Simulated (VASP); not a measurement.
**CuNi: equation of state with PBE**

Crystal: CuNi.

```
CELL_PARAMETERS angstrom
1.23899 0.71533 4.07152
-1.23899 0.71533 4.07152
0.00000 -1.43066 4.07152
ATOMIC_POSITIONS crystal
Cu 0.00000 0.00000 0.00000
Ni 0.50000 0.50000 0.50000
```

The cell comes from a database or a generator and needn't be the stable form of this composition.

```json
{
 "Program": "VASP 6.6.1",
 "Task": "equation of state",
 "Functional": "PBE",
 "Potentials or basis": "VASP PAW PBE potentials, release 64 (Cu, Ni)",
 "Cutoff": "520 eV",
 "k mesh": "12 × 12 × 12",
 "Occupations": "fermi-dirac, width 0.05 eV",
 "Spin": "collinear spin, ferromagnetic start",
 "Starting moments": "[0.6, 1.0] μB",
 "Further INCAR settings": "ALGO = Normal; EDIFF = 1e-07; NBANDS = 22"
}
```

```yaml
Equilibrium_volume: 11.34 Å³/atom
Bulk_modulus_at_fixed_shape_and_positions: 169 GPa
Pressure_derivative_of_the_bulk_modulus: 4.9
```

Energy against volume, from the lowest point:
| volume (Å³/atom) | energy (meV/atom) |
| --- | --- |
| 10.176 | 77.33 |
| 10.393 | 48.97 |
| 10.609 | 27.79 |
| 10.826 | 13.02 |
| 11.042 | 3.96 |
| 11.259 | 0.00 |
| 11.475 | 0.59 |

All runs of the series together: 52 min on 1 thread of Intel(R) Xeon(R) Platinum 8488C (Sapphire Rapids), on a shared host.

Caveat: the cell was scaled at fixed shape and fractional positions, which overstates the stiffness of a crystal with free parameters, most of all of layers and chains.
